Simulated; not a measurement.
## InP: zone-centre modes under pressure

InP, F-43m, a = 5.827 Å. The program: LDA, PAW, 420 eV, Γ-centred 10×10×10 mesh on 2 atoms, fixed occupations; no spin polarisation. Cell and atoms are relaxed at each pressure with the symmetry kept; optical modes at Γ by linear response, in cm⁻¹, the highest, without the LO field. The real crystal is known to change phase within this range, so the rows at high pressure are metastable.

| P (GPa) | V (Å³/atom) | ω1 |
| --- | --- | --- |
| 0 | 24.732 | 303.7 |
| 7 | 22.798 | 337.4 |
| 18 | 20.841 | 377.9 |
| 35 | 18.912 | ? |

Question: Get the mode's Grüneisen parameter γ = −d ln ω/d ln V from the other rows and predict the missing frequency.

Answer: ln(V/V0) = 0.0000, -0.0814, -0.1712, -0.2683; a line through ln(ω/ω0) of the 3 known rows gives ω1: γ = 1.277 (intercept 0.0005), predicted 428.0, computed 425.9. The miss is 0.5 %, or 2 % of the shift under pressure, so a constant γ serves at that level.

Cost: 4 timed runs behind this (LDA phonon) needed 40 to 48 s of wall time each, on one thread of Intel Xeon Platinum 8488C (Sapphire Rapids). The hosts were shared with other jobs. The program was a development build.
